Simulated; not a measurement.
CrAgO2 (R-3m); field of 1000 T on the spins.

```
Cr Ag O
1.0
     1.49250    0.86170    6.17000
    -1.49250    0.86170    6.17000
     0.00000   -1.72339    6.17000
Cr Ag O
1 1 2
Cartesian
  0.0000 0.0000 9.2550
  0.0000 0.0000 0.0000
  0.0000 0.0000 2.0713
  0.0000 0.0000 16.4387
```

The geometry is a structure as deposited in COD, held fixed and not relaxed.

Settings: PBE, 11×11×11 k mesh, Fermi–Dirac smearing of 0.03 eV. PAW means the program on its default frozen-core files. Site moments are integrated in spheres about the atoms. Start moments (μB): Cr1 2.4.

Iteration by iteration:

```
iteration  Harris–Foulkes energy less the last (meV)  density residual (eV)  M (μB)  ∫|m| (μB)
        1                                    -17.857                1.2e+01  2.0042     2.1992
        2                                    281.753                8.7e-01  2.9906     3.0263
        3                                    183.912                4.6e-01  2.9995     3.0597
        4                                     82.552                2.7e-01  2.9999     3.0640
        5                                     34.518                1.5e-01  3.0000     3.0656
        6                                    -14.948                8.2e-02  3.0000     3.0612
        7                                     -3.309                1.9e-02  3.0000     3.0617
        8                                      0.334                3.4e-04  3.0000     3.0597
        9                                      0.333                5.1e-05  3.0000     3.0599
       10                                     -0.007                6.7e-06  3.0000     3.0601
       11                                     -0.001                6.9e-07  3.0000     3.0601
       12                                      0.000                1.5e-07  3.0000     3.0601
       13                                      0.000                2.0e-08  3.0000     3.0601
       14                                      0.000                6.3e-09  3.0000     3.0601
       15                                      0.000                1.1e-09  3.0000     3.0601
       16                                      0.000                6.3e-11  3.0000     3.0601
```

Site moments (μB): Cr1 2.40, Ag2 0.02, O3 0.01, O4 0.01. Cell moment 3.00 μB.

The runs typed with the search for lower states off end where their start leads. The magnetic state is the one that this cell and start allow. It needn't be the compound's measured order, which may need a larger cell or be absent.

The run behind this (4 atoms in its input) took 19 s of wall time on 2 threads of Arm Neoverse V1, with a peak memory of 0.55 GiB. The command was `dft run input.yaml --threads 2 --pin off --max-ram 6144MiB --backend cpu --events-out ev --progress --plain --runs-dir out`. The host was shared with other jobs. The program was a development build.
